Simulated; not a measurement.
**YNbO4, a database entry at a rescaled volume**

```
CELL_PARAMETERS angstrom
3.47783 5.40925 0.00000
3.47783 -5.40925 0.00000
3.64236 0.00000 -3.76256
ATOMIC_POSITIONS crystal
O 0.28600 0.20240 0.66260
O 0.79760 0.71400 0.83740
O 0.71400 0.79760 0.33740
O 0.20240 0.28600 0.16260
Y 0.62120 0.37880 0.75000
Y 0.37880 0.62120 0.25000
Nb 0.14450 0.85550 0.75000
Nb 0.85550 0.14450 0.25000
O 0.57380 0.01000 0.70320
O 0.99000 0.42620 0.79680
O 0.42620 0.99000 0.29680
O 0.01000 0.57380 0.20320
```

Method: r2SCAN, no spin polarisation; PAW, plane waves to 500 eV, 4×4×5 Γ-centred mesh, fermi-dirac occupations (width 0.1 eV), atoms fixed.

Problem. Which orbitals make up the band edges?

Solution. Within 0.7 eV of the edges, the states project mainly on O p (95 %) below the gap and on Nb d (67 %) and O p (19 %) above it.

Problem. Which element gives electrons and which takes them?

Solution. Bader charges in e: Y +2.30, Nb +2.82, O -1.31 to -1.25. In the mean Nb gives up most and O takes most.

Problem. Is the cell too large or too small?

Solution. The pressure is 12.4 GPa (compression positive), so with the atoms held at these fractions the cell would first expand; the forces are large, so a full relaxation may end otherwise. The principal stresses 10.4, 12.5, 14.3 GPa differ, so its shape would change too.

Problem. Is there a gap, and of what kind?

Solution. The gap is 4.37 eV, indirect (the least direct gap found is 4.55 eV). A semilocal functional usually gives too small a gap.

Origin: a database entry at a rescaled volume. Caveats: atoms or cell far from equilibrium.

Time and hardware: the run behind this (12 atoms in its input) took 2 min of wall time on one thread (processor not recorded). The program was a development build.
